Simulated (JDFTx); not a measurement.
Crystal: MgBr2.

```
CELL_PARAMETERS angstrom
3.81000 0.00000 0.00000
-1.90500 3.29956 0.00000
0.00000 0.00000 6.26000
ATOMIC_POSITIONS crystal
Br 0.66667 0.33333 0.75000
Br 0.33333 0.66667 0.25000
Mg 0.00000 0.00000 0.00000
```

```yaml
Program: JDFTx 1.7.0 (patched build)
Task: single point
Functional: PBEsol
Potentials_or_basis: PseudoDojo-SR-PBEsol-0.4.1-standard with smoothed tails
Cutoff: 1143 eV
Density_cutoff: 9143 eV
k_mesh: 8 × 8 × 5
Occupations: fermi-dirac, width 0.05 eV
Spin: no spin polarisation
```

On this cell: pressure -0.9 GPa; largest force 0.398 eV/Å; band gap on the k mesh 4.12 eV, direct.

The same run follows on a disturbed copy (atoms moved at random, drawn with an rms of 0.05 Å):

```
CELL_PARAMETERS angstrom
3.81000 0.00000 0.00000
-1.90500 3.29956 0.00000
0.00000 0.00000 6.26000
ATOMIC_POSITIONS crystal
Br 0.65492 0.32592 0.75235
Br 0.32416 0.66408 0.25718
Mg 0.00177 0.00699 0.99622
```

Q: What changes?

A: The energy moves by +8.6 meV/atom; pressure -1.1 GPa; largest force 0.653 eV/Å; band gap on the k mesh 4.02 eV, direct.

Forces in eV/Å, atoms in the order of the input:
```
Br   0.044  0.077  0.297
Br   0.021  0.026 -0.652
Mg  -0.064 -0.104  0.356
```

Stress tensor (GPa, compression positive):
```
-0.68  0.04 -0.07
 0.04 -0.78 -0.13
-0.07 -0.13 -1.98
```

Caveats: an odd mesh through Γ misses points on the zone boundary, where band edges often lie; the cell's inner coordinates are idealised or old, which leaves forces on the atoms; this functional lacks dispersion, which binds the layers, so the pressure and a relaxed spacing across them are unreliable (some runs).

Run times: of two timed runs behind this (PBEsol single point; inputs of 3 atoms), the shorter needed 3.4 min of wall time and the longer 14 min, on one thread of AMD EPYC 7R43 (Zen 3). Launch command: `jdftx -c 1 -i MgBr2.in -o MgBr2.out`. The hosts were shared, so the times are rough.
